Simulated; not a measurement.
Method: DFT PBE, scalar-relativistic, plane waves, PAW. Settings: cutoff 420 eV, Γ-centred meshes spaced at most about 0.3 Å⁻¹, and about 0.25 Å⁻¹ or finer for metals (2π included), Gaussian smearing. No spin polarisation.

These are static total energies at zero pressure.

Compare these two cells of Ba₂Bi₃, each relaxed at this level.

A.

```
Ba Bi
1.0
     4.77440    0.00000    0.00000
     0.00000    5.23793    0.00000
     0.00000    0.00000    8.17639
Ba Bi
2 3
Direct
  0.00000 0.50000 0.50000
  0.50000 0.50000 0.00000
  0.50000 0.00000 0.30516
  0.50000 0.00000 0.69484
  0.00000 0.00000 0.00000
```

B.

```
Ba Bi
1.0
     5.11376    0.00000    0.00000
    -2.55688    4.42865    0.00000
     0.00000    0.00000   10.19589
Ba Bi
2 3
Direct
  0.66667 0.33333 0.81638
  0.33333 0.66667 0.18362
  0.66667 0.33333 0.44373
  0.33333 0.66667 0.55627
  0.00000 0.00000 0.00000
```

Question: Which form is favoured at zero pressure, and by what margin per atom?

Answer: A is lower, by 79 meV/atom. A has space group Pmmm (No. 47), 40.9 Å³/atom and no gap on its mesh; B has space group P-3m1 (No. 164), 46.2 Å³/atom and no gap. Counting all near atoms (those within 1.25 times the shortest distance at each site; a plus sign parts nearer from farther groups; a slash parts the counts of unlike sites), A has Ba 8/8+10, Bi 8/9 and B has Ba 7, Bi 3+1/6. The denser one is the lower, and pressure would at first widen the difference. In A, Ba on its first site is surrounded by 8 Bi at 3.89 Å; around Ba on its second site lie 8 Bi at 3.54–3.62 Å; Bi on a site of symmetry mm2 is surrounded by 1 Bi at 3.19 Å, 2 Bi at 3.45 Å, 2 Ba at 3.62 Å and 4 Ba at 3.89 Å; 1 more site not described. In B, around Ba lie 3 Bi at 3.50 Å and 4 Bi at 3.80–3.97 Å; Bi on a site of symmetry 3m is surrounded by 3 Bi at 3.17 Å and 4 Ba at 3.80–3.97 Å; around Bi on a site of symmetry -3m lie 6 Ba at 3.50 Å. Both come from invented guesses. The lowest form computed isn't among them: it has space group Immm (No. 71), 39.7 Å³/atom, is reached from a measured cell (COD) and lies 61 meV/atom below the best shown.

These runs have no spin–orbit coupling, which can matter for Bi. Cells relaxed within their symmetry can be saddle points. Some candidate types were left out of the draw beforehand, so a known form may be missing.
